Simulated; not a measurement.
## Ca$_{3}$PN: all-electron results

```
Ca P N
1.0
     4.73000    0.00000    0.00000
     0.00000    4.73000    0.00000
     0.00000    0.00000    4.73000
Ca P N
3 1 1
Direct
  0.00000 0.50000 0.50000
  0.50000 0.00000 0.50000
  0.50000 0.50000 0.00000
  0.00000 0.00000 0.00000
  0.50000 0.50000 0.50000
```

Atoms are numbered in the order listed.

The cell is COD entry 1527232, as deposited and not checked against the literature; nothing was relaxed.

Levels of theory: DFT, PBE, all-electron LAPW, scalar-relativistic; DFT, PBE, PAW with the program's default frozen-core files, scalar-relativistic; DFT, PBE, all-electron PAW with datasets made for the crystal, scalar-relativistic.

For LAPW: a Γ-centred 4×4×4 k mesh, Fermi–Dirac smearing of 0.01 eV, basis error target 0.5 meV/atom, no spin polarisation. PAW takes a cutoff of 420 eV at this cell. The crystal-made all-electron datasets (AE datasets) take a cutoff of 280 eV at this cell. The runs share mesh, smearing and spin set-up. Values come from LAPW unless marked.

```
Bader charges (from the PAW run)                                                                                       : Ca1 +1.35, P4 -2.07, N5 -1.98 e
Löwdin charges (with 1.08 e of the cell spilling out of the atomic basis, so their sizes and signs hang on that basis) : Ca1 1.52, P4 -1.65, N5 -1.82 e
Field gradients Vzz (crystal-made datasets)                                                                            : Ca1 -10.61 (η = 0.00), P4 0 (under 0.004), N5 0 (under 0.004) in 10²¹ V/m²
Volume per atom                                                                                                        : 21.16 Å³
```

Q: Give the computed value. Pressure at this cell.

A: -0.43 GPa.

Q: Band gap: what does the calculation give?

A: 0.83 eV, direct at Γ.

Run times: 3 timed runs behind this (inputs of 5 atoms) took 11 to 26 s of wall time each, on 2 threads (processor not recorded). The program was a development build.
